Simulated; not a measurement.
# MnI2 (P-3m1): a series of runs, part 3 of 3

The steps go on from the part before.

## 5. Density of states, PBEsol+U, collinear spin, ferromagnetic start

The input, input.yaml:

```yaml
crystal:
  lattice:
    - [4.16, 0.0, 0.0]
    - [-2.08, 3.6026656797, 0.0]
    - [0.0, 0.0, 6.82]
  atoms:
    - { symbol: I, position: [0.6666666667, 0.3333333333, 0.75] }
    - { symbol: I, position: [0.3333333333, 0.6666666667, 0.25] }
    - { symbol: Mn, position: [0.0, 0.0, 0.0], spin: 4.0 }
kpoints:
  mp_grid: { grid: [7, 7, 4] }
scf:
  occupations: { method: fermi_dirac, width: 0.05 }
hamiltonian:
  xc: pbesol
  pseudopotentials: { kind: all_electron, lapw: { basis_error: 0.002 } }
  hubbard:
    sites: [{ species: Mn, l: d, u_eff: 6 }]
    double_counting: fll
    projectors: ortho-atomic
magnetization:
  spin_polarized: true
output:
  forces: true
  stress: true
  eigenvalues: true
  dos: { projected: false, de: 0.1, e_range: [-14, 8] }
  hubbard: {}
```

Potentials or basis: all-electron LAPW, scalar-relativistic.

Started as:

```
dft run input.yaml --threads 4 --pin off --max-ram 12288MiB --backend cpu --events-out ev --progress --plain --runs-dir out
```

The program printed:

```text
Warning: RAYON_NUM_THREADS=4 ignored (pool sized by the plan → 4); use --threads N
I: projections on atomic orbitals take those of the free atom 1s2 2s2 2p6 3s2 3p6 3d10 4s2 4p6 4d10 5s2 5p5, of charge +0.00 (hamiltonian.pseudopotentials.projection_atoms)
Mn: projections on atomic orbitals take those of the free atom 1s2 2s2 2p6 3s2 3p6 3d5 4s2, of charge +0.00 (hamiltonian.pseudopotentials.projection_atoms)
LAPW: plane waves up to 7.059 Å⁻¹, error target 2.0e-3 eV per atom; small_component_spin mean_spin; Mn in spheres of 1.465 Å, 15 of its electrons in bands, Dirac shells []; I in spheres of 1.480 Å, 25 of its electrons in bands, Dirac shells [] (how accurate: hamiltonian.pseudopotentials.lapw.basis_error, Limitations)
Engine: dft, x86_64-unknown-linux-gnu
Pseudopotentials: kind: all_electron
[... 69 lines left out ...]
--- Band table (eV; the first three rows and the last of 56) ---
  k-point 0 ↑: bands = ["-166.6001", "-166.6001", "-113.6685", "-113.6685", "-113.6683", "-113.6683", "-113.6600", "-113.6600", "-74.4438", "-43.2979", "-43.2979", "-43.2913", "-36.5895", "-36.5895", "-36.5891", "-36.5891", "-36.5827", "-36.5827", "-36.5818", "-36.5818", "-36.5788", "-36.5784", "-5.1178", "-4.3693", "1.0198", "1.0198", "1.0458", "1.3045", "1.3045", "3.5068", "6.9438", "6.9438", "7.0230", "7.1896", "7.1896", "10.2011", "11.5613", "13.5895", "13.5895", "15.4642", "16.3335", "16.3335"]
  k-point 1 ↑: bands = ["-166.6001", "-166.6001", "-113.6685", "-113.6685", "-113.6683", "-113.6683", "-113.6600", "-113.6600", "-74.4438", "-43.2979", "-43.2979", "-43.2913", "-36.5895", "-36.5895", "-36.5891", "-36.5891", "-36.5826", "-36.5826", "-36.5819", "-36.5819", "-36.5788", "-36.5784", "-5.0427", "-4.4731", "1.0207", "1.0207", "1.0729", "1.3042", "1.3042", "3.8173", "6.2805", "6.8654", "6.8654", "7.2815", "7.2815", "10.8506", "11.6228", "13.4803", "13.4803", "15.2804", "15.9380", "15.9583"]
  k-point 2 ↑: bands = ["-166.6001", "-166.6001", "-113.6685", "-113.6685", "-113.6683", "-113.6683", "-113.6600", "-113.6600", "-74.4438", "-43.2979", "-43.2979", "-43.2913", "-36.5894", "-36.5894", "-36.5892", "-36.5892", "-36.5825", "-36.5825", "-36.5820", "-36.5820", "-36.5787", "-36.5785", "-4.9250", "-4.6188", "1.0215", "1.0215", "1.0976", "1.3040", "1.3040", "4.3682", "5.4129", "6.8122", "6.8122", "7.3484", "7.3484", "11.4756", "11.6304", "13.3806", "13.3806", "15.0073", "15.5607", "15.7169"]
  k-point 27 ↓: bands = ["-166.5969", "-166.5966", "-113.6652", "-113.6652", "-113.6651", "-113.6651", "-113.6566", "-113.6566", "-69.4608", "-38.3955", "-38.3953", "-38.3863", "-36.5846", "-36.5843", "-36.5843", "-36.5841", "-36.5779", "-36.5776", "-36.5776", "-36.5775", "-36.5734", "-36.5734", "-4.2077", "-4.1661", "3.9180", "4.2508", "4.6423", "5.0664", "6.2874", "6.3308", "11.3946", "11.5028", "11.5828", "11.7633", "11.8173", "12.4850", "13.1061", "13.3853", "14.7450", "15.2232", "16.2164", "16.2747"]
Occupation matrices written to <dir>
--- Occupation matrices: 1 shell (run DFT+U table (ortho-atomic); ε = 7.58e-4) ---
  Mn2 d_3D: site group D3d (-3m)
  Mn2 d_3D up     Tr n = 4.9936  λ = 0.998 0.998 0.999 0.999 0.999  [2× xz 0.27 (Eg 0.98) Eg(1.00) | 3× z2 0.33 (T2g 0.99) Eg(0.67)]
  Mn2 d_3D dn     Tr n = 0.1960  λ = 0.013 0.013 0.013 0.078 0.078  [3× z2 0.33 (T2g 1.00) Eg(0.67) | 2× xz 0.33 (Eg 1.00) Eg(1.00)]
  Tr n, λ and their labels are of the run-group-symmetrised matrices; stabiliser: 12 of 24 elements of G0×{1,Θ} (closed), max defect 2.5e-15 at τ = 1.6e-4
```

dos.tsv:

```text
# E-E_F[eV]	g_bin_mean(E)[states/eV]	N(E)	g_bin_mean_up(E)	g_bin_mean_dn(E)	N_up(E)	N_dn(E)
# format = dft-dos/2
# fermi_ev = 8.748785
# fermi_mp_grid = 7 7 4
# fermi_mp_shift = 0 0 0
# g_bin_mean(E): the states in a bin one row spacing wide, centred on E, divided by that spacing. States that the method places at a single energy (under output.dos.method: tetrahedron, those of a tetrahedron whose four corners have one energy) are counted whole in the row whose bin holds that energy (on the edge of two bins, in the lower row). The sum of g_bin_mean over a run of rows, times the row spacing, is the number of states from half a spacing under the first of them to half a spacing over the last (a plain sum, not the trapezoid rule).
-14.000000	0.000000e0	4.400000e1	0.000000e0	0.000000e0	2.200000e1	2.200000e1
-13.900000	5.369328e-4	4.400000e1	5.369328e-4	0.000000e0	2.200000e1	2.200000e1
-13.800000	1.899281e-1	4.400347e1	1.835756e-1	6.352428e-3	2.200347e1	2.200000e1
-13.700000	8.860428e-1	4.405276e1	5.949175e-1	2.911253e-1	2.204440e1	2.200837e1
-13.600000	1.498279e0	4.417739e1	8.254497e-1	6.728293e-1	2.211819e1	2.205920e1
-13.500000	1.837473e0	4.434614e1	9.628769e-1	8.745962e-1	2.220631e1	2.213983e1
[... 213 lines left out ...]
7.900000	2.327097e0	8.301844e1	6.720583e-1	1.655038e0	4.169622e1	4.132222e1
8.000000	1.994104e0	8.323309e1	5.350375e-1	1.459066e0	4.175585e1	4.147724e1
```

occupations.tsv:

```text
# site	symbol	l	channel	k	occupation	cluster	real_ylm_label	real_ylm_weight	cubic_label	cubic_weight	pseudocubic_irrep	site_irrep	w_site_irrep	cell_site_irrep	w_cell_site_irrep
# projection_atom_I: 1s2 2s2 2p6 3s2 3p6 3d10 4s2 4p6 4d10 5s2 5p5
# projection_atom_Mn: 1s2 2s2 2p6 3s2 3p6 3d5 4s2
[... 15 lines left out ...]
2	Mn	2_3D	dn	0	0.013014	0	z2	0.3333	z2	0.3333	T2g	Eg	0.6667	-	-
2	Mn	2_3D	dn	1	0.013109	0	z2	0.3333	z2	0.3333	T2g	Eg	0.6667	-	-
2	Mn	2_3D	dn	2	0.013109	0	z2	0.3333	z2	0.3333	T2g	Eg	0.6667	-	-
2	Mn	2_3D	dn	3	0.078360	1	xz	0.3341	xz	0.3341	Eg	Eg	1.0000	-	-
2	Mn	2_3D	dn	4	0.078360	1	xz	0.3341	xz	0.3341	Eg	Eg	1.0000	-	-
# Tr n = 0.195952
```

Wall time 12 s (4 threads of Intel Xeon Platinum 8259CL at 2.50GHz (Skylake/Cascade Lake), shared host); peak memory 0.6 GiB.

What came out:

| Property | Result |
| --- | --- |
| Free energy | -418620.7743 eV |
| Pressure | -0.4 GPa |
| Largest force | 0.206 eV/Å |
| Band gap on the k mesh | 2.79 eV, indirect (least direct gap 3.01 eV) |
| Net moment | 5.00 μB per cell |
| Absolute moment | 5.01 μB per cell |
| Site moments | I +0.02; Mn +4.80 μB |

Forces on the atoms (eV/Å):
```
I    0.000  0.000  0.206
I    0.000  0.000 -0.206
Mn   0.000  0.000  0.000
```

Levels at points of the mesh, in eV from the valence-band top:
Spin up:
```tsv
k point	band 31	band 32	band 33	band 34	band 35	band 36	band 37	band 38	band 39	band 40
(0.00, 0.00, 0.00)	-0.40	-0.40	-0.33	-0.16	-0.16	2.85	4.21	6.24	6.24	8.12
(0.00, 0.00, -0.50)	-1.94	-0.54	-0.54	0.00	0.00	4.13	4.28	6.03	6.03	7.66
```
Spin down:
```csv
k point,band 27,band 28,band 29,band 30,band 31,band 32,band 33,band 34
"(0.00, 0.00, 0.00)",-0.97,-0.33,-0.33,-0.26,3.53,3.95,3.95,4.11
"(0.00, 0.00, -0.50)",-0.86,-0.86,-0.46,-0.46,3.80,3.95,3.95,4.40
```

States per cell in windows of 1 eV (zero at the valence-band top; states under -8 eV left out):
```tsv
from (eV)	up	down
-8.0	0.00	0.00
-7.0	3.22	0.00
-6.0	1.78	0.00
-5.0	0.00	0.00
-4.0	1.23	1.21
-3.0	1.08	1.17
-2.0	1.48	2.55
-1.0	2.20	1.07
0.0	0.01	0.00
1.0	0.00	0.00
2.0	0.02	0.00
3.0	0.93	1.15
4.0	0.21	4.68
5.0	1.06	0.89
6.0	1.95	1.21
7.0	1.07	1.95
```

Caveat: the magnetic state may not be the lowest; U is the effective U less J, on atomic orbitals that reach past the spheres; spin-orbit coupling is left out, which moves the levels of the heavy elements; an odd mesh through Γ misses points on the zone boundary, where band edges often lie; the cell's inner coordinates are idealised or old, which leaves forces on the atoms; this functional lacks dispersion, which binds the layers, so the pressure and a relaxed spacing across them are unreliable; the density of states is complete only up to the lowest level of the last band computed.

## 6. Density of states, PBEsol+U, collinear spin, ferromagnetic start

input.yaml, as its differences from that of step 5:

```diff
@@ -17,3 +17,3 @@
   hubbard:
-    sites: [{ species: Mn, l: d, u_eff: 6 }]
+    sites: [{ species: Mn, l: d, u_eff: 8 }]
     double_counting: fll
```

Potentials or basis: all-electron LAPW, scalar-relativistic.

Started as:

```
dft run input.yaml --threads 4 --pin off --max-ram 12288MiB --backend cpu --events-out ev --progress --plain --runs-dir out
```

Wall time 14 s (4 threads of Intel Xeon Platinum 8259CL at 2.50GHz (Skylake/Cascade Lake), shared host); peak memory 0.6 GiB.

The run converged. Its results:

| Property | Result |
| --- | --- |
| Free energy | -418620.6058 eV |
| Pressure | 0.1 GPa |
| Largest force | 0.112 eV/Å |
| Band gap on the k mesh | 2.79 eV, indirect (least direct gap 3.02 eV) |
| Net moment | 5.00 μB per cell |
| Absolute moment | 5.03 μB per cell |
| Site moments | I +0.00; Mn +4.85 μB |

Forces in eV/Å, atoms in the order of the input:
```
I    0.000  0.000  0.112
I    0.000  0.000 -0.112
Mn   0.000  0.000  0.000
```

Stress tensor (GPa, compression positive):
```
 0.20  0.00  0.00
 0.00  0.20  0.00
 0.00  0.00 -0.05
```

Levels at points of the mesh, in eV from the valence-band top:
Spin up:
| k point | band 31 | band 32 | band 33 | band 34 | band 35 | band 36 | band 37 | band 38 | band 39 | band 40 |
| --- | --- | --- | --- | --- | --- | --- | --- | --- | --- | --- |
| (0.00, 0.00, 0.00) | -0.35 | -0.35 | -0.27 | -0.16 | -0.16 | 2.87 | 4.23 | 6.24 | 6.24 | 8.13 |
| (0.00, 0.00, -0.50) | -1.88 | -0.48 | -0.48 | 0.00 | 0.00 | 4.13 | 4.30 | 6.03 | 6.03 | 7.70 |
Spin down:
| k point | band 27 | band 28 | band 29 | band 30 | band 31 | band 32 | band 33 | band 34 |
| --- | --- | --- | --- | --- | --- | --- | --- | --- |
| (0.00, 0.00, 0.00) | -0.85 | -0.29 | -0.29 | -0.22 | 3.59 | 4.64 | 4.79 | 4.79 |
| (0.00, 0.00, -0.50) | -0.73 | -0.73 | -0.42 | -0.42 | 4.31 | 4.78 | 4.79 | 4.79 |

States per cell in windows of 0.5 eV (zero at the valence-band top; states under -8 eV left out):
```
from (eV)    up  down
     -8.0  0.00  0.00
     -7.5  4.40  0.00
     -7.0  0.60  0.00
     -6.5  0.00  0.00
     -6.0  0.00  0.00
     -5.5  0.00  0.00
     -5.0  0.00  0.00
     -4.5  0.00  0.00
     -4.0  0.82  0.23
     -3.5  0.40  0.92
     -3.0  0.46  0.57
     -2.5  0.61  0.58
     -2.0  0.89  0.95
     -1.5  0.60  1.31
     -1.0  1.10  1.28
     -0.5  1.11  0.17
      0.0  0.01  0.00
      0.5  0.00  0.00
      1.0  0.00  0.00
      1.5  0.00  0.00
      2.0  0.00  0.00
      2.5  0.02  0.00
      3.0  0.42  0.00
      3.5  0.51  0.13
      4.0  0.05  0.81
      4.5  0.14  1.66
      5.0  0.62  3.38
      5.5  0.42  0.60
      6.0  1.04  0.42
      6.5  0.91  0.91
      7.0  0.77  0.92
      7.5  0.29  1.01
```

Caveat: the magnetic state may not be the lowest; U is the effective U less J, on atomic orbitals that reach past the spheres; spin-orbit coupling is left out, which moves the levels of the heavy elements; an odd mesh through Γ misses points on the zone boundary, where band edges often lie; the cell's inner coordinates are idealised or old, which leaves forces on the atoms; this functional lacks dispersion, which binds the layers, so the pressure and a relaxed spacing across them are unreliable; the density of states is complete only up to the lowest level of the last band computed.

## 7. The runs side by side

| level | U | gap on the mesh (eV) | pressure (GPa) | moment (μB) | largest force (eV/Å) |
| --- | --- | --- | --- | --- | --- |
| PBEsol | - | 1.12 | -2.5 | 5.00 | 0.53 |
| PBEsol+U | Mn d U = 2 eV | 1.97 | -1.8 | 5.00 | 0.42 |
| PBEsol+U | Mn d U = 4 eV | 2.70 | -1.1 | 5.00 | 0.31 |
| PBEsol+U | Mn d U = 6 eV | 2.79 | -0.4 | 5.00 | 0.21 |
| PBEsol+U | Mn d U = 8 eV | 2.79 | 0.1 | 5.00 | 0.11 |

Alike in all rows: task density of states; potentials or basis all-electron LAPW, scalar-relativistic; spin collinear, ferromagnetic start; cell as given; k mesh 7 × 7 × 4; cutoff (eV) 190; smearing fermi-dirac 0.05 eV; basis error allowed 0.002 eV/atom.

On the cell as given the gap runs from 1.12 eV (PBEsol) to 2.79 eV (PBEsol+U). The pressure there spans -2.5 GPa (PBEsol) to 0.1 GPa (PBEsol+U); a positive pressure means that this level wants a larger cell, a negative one a smaller.

Caveats: spin-orbit coupling is left out, which moves the levels of the heavy elements; an odd mesh through Γ misses points on the zone boundary, where band edges often lie; the cell's inner coordinates are idealised or old, which leaves forces on the atoms; this functional lacks dispersion, which binds the layers, so the pressure and a relaxed spacing across them are unreliable; the density of states is complete only up to the lowest level of the last band computed; the magnetic state may not be the lowest (some runs); U is the effective U less J, on atomic orbitals that reach past the spheres (some runs).

Compare energies only between runs with the same functional and basis.
